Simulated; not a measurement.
# NiS: the cost of one run

Computed with an electronic-structure code (DFT PBEsol without U, plane waves, PAW, unless a step's input says otherwise).

### 1 Starting point

Symmetry: R3m, No. 160, trigonal system. The conventional cell has a = 9.607 Å, b = 9.607 Å, c = 3.143 Å, α = 90.00°, β = 90.00°, γ = 120.00°. Around Ni (site symmetry m) lie 5 S at 2.26 to 2.37 Å and 2 Ni at 2.53 Å. S (site symmetry m) is surrounded by 5 Ni at 2.26 to 2.37 Å.

As a file:

```xyz
6
Lattice="4.8035 2.7733 1.0478 -4.8035 2.7733 1.0478 0.0000 -5.5467 1.0478" Properties=species:S:1:pos:R:3 pbc="T T T"
Ni   -1.2645    0.7301    1.4946
Ni    0.0000   -1.4602    1.4946
Ni    1.2645    0.7301    1.4946
S    -3.1861    1.8395    1.0478
S     0.0000   -3.6790    1.0478
S     3.1861    1.8395    1.0478
```

Magnetic order typed: ferromagnetic.

An earlier series on this cell reached its lowest free state from «from atoms, symmetry kept, no search», perhaps among other starts (it ended without moments).

### 2 Random orbitals: single harmonics, second filling

input.yaml

```yaml
crystal:
  lattice:
    - [4.80354974, 2.77333074, 1.04780007]
    - [-4.80354974, 2.77333074, 1.04780007]
    - [0.0, -5.54666148, 1.04780007]
  atoms:
    - { symbol: Ni, position: [0.38771, 0.65096, 0.38771], spin: 0.3 }
    - { symbol: Ni, position: [0.38771, 0.38771, 0.65096], spin: 0.3 }
    - { symbol: Ni, position: [0.65096, 0.38771, 0.38771], spin: 0.3 }
    - { symbol: S, position: [0.11224, 0.77552, 0.11224] }
    - { symbol: S, position: [0.11224, 0.11224, 0.77552] }
    - { symbol: S, position: [0.77552, 0.11224, 0.11224] }
basis:
  ecutwfc: 420
  ecutrho_ratio: 4
kpoints:
  mp_grid: { grid: [6, 6, 6] }
hamiltonian:
  xc: pbesol
  hubbard:
    sites:
      - { site: 0, l: d, u_eff: 0.0, starting_ns: [{ spin: up, occupation_matrix: s0up }, { spin: down, occupation_matrix: s0down }] }
      - { site: 1, l: d, u_eff: 0.0, starting_ns: [{ spin: up, occupation_matrix: s1up }, { spin: down, occupation_matrix: s1down }] }
      - { site: 2, l: d, u_eff: 0.0, starting_ns: [{ spin: up, occupation_matrix: s2up }, { spin: down, occupation_matrix: s2down }] }
    occupation_matrices:
      s0up:
        matrix:
          - [0.97, 0.0, 0.0, 0.0, 0.0]
          - [0.0, 0.97, 0.0, 0.0, 0.0]
          - [0.0, 0.0, 0.02, 0.0, 0.0]
          - [0.0, 0.0, 0.0, 0.97, 0.0]
          - [0.0, 0.0, 0.0, 0.0, 0.97]
      s0down:
        matrix:
          - [0.97, 0.0, 0.0, 0.0, 0.0]
          - [0.0, 0.02, 0.0, 0.0, 0.0]
          - [0.0, 0.0, 0.97, 0.0, 0.0]
          - [0.0, 0.0, 0.0, 0.97, 0.0]
          - [0.0, 0.0, 0.0, 0.0, 0.97]
      s1up:
        matrix:
          - [0.97, 0.0, 0.0, 0.0, 0.0]
          - [0.0, 0.97, 0.0, 0.0, 0.0]
          - [0.0, 0.0, 0.02, 0.0, 0.0]
          - [0.0, 0.0, 0.0, 0.97, 0.0]
          - [0.0, 0.0, 0.0, 0.0, 0.97]
      s1down:
        matrix:
          - [0.97, 0.0, 0.0, 0.0, 0.0]
          - [0.0, 0.02, 0.0, 0.0, 0.0]
          - [0.0, 0.0, 0.97, 0.0, 0.0]
          - [0.0, 0.0, 0.0, 0.97, 0.0]
          - [0.0, 0.0, 0.0, 0.0, 0.97]
      s2up:
        matrix:
          - [0.97, 0.0, 0.0, 0.0, 0.0]
          - [0.0, 0.97, 0.0, 0.0, 0.0]
          - [0.0, 0.0, 0.02, 0.0, 0.0]
          - [0.0, 0.0, 0.0, 0.97, 0.0]
          - [0.0, 0.0, 0.0, 0.0, 0.97]
      s2down:
        matrix:
          - [0.97, 0.0, 0.0, 0.0, 0.0]
          - [0.0, 0.02, 0.0, 0.0, 0.0]
          - [0.0, 0.0, 0.97, 0.0, 0.0]
          - [0.0, 0.0, 0.0, 0.97, 0.0]
          - [0.0, 0.0, 0.0, 0.0, 0.97]
    ns_hold: until_converged
scf:
  occupations: { method: gaussian, width: 0.05 }
  lower_state_search: "off"
  max_iter: 150
output:
  forces: true
  stress: true
  eigenvalues: true
  populations: true
  hubbard: { sites: [{ site: 0, l: d }, { site: 1, l: d }, { site: 2, l: d }] }
magnetization:
  spin_polarized: true
```

The typed matrices put 0.97 on the chosen orbitals and 0.02 on the others, and are held until the SCF converges, then released.

The run is started by

```sh
$ dft run input.yaml --threads 4 --pin off --max-ram 6144MiB --backend cpu --events-out ev --progress --plain --runs-dir out
```

Q: Estimate wall time and peak memory on 4 threads of Intel Xeon Platinum 8375C at 2.90GHz (Ice Lake), shared host.

About 56 s, with a peak of 0.77 GiB.
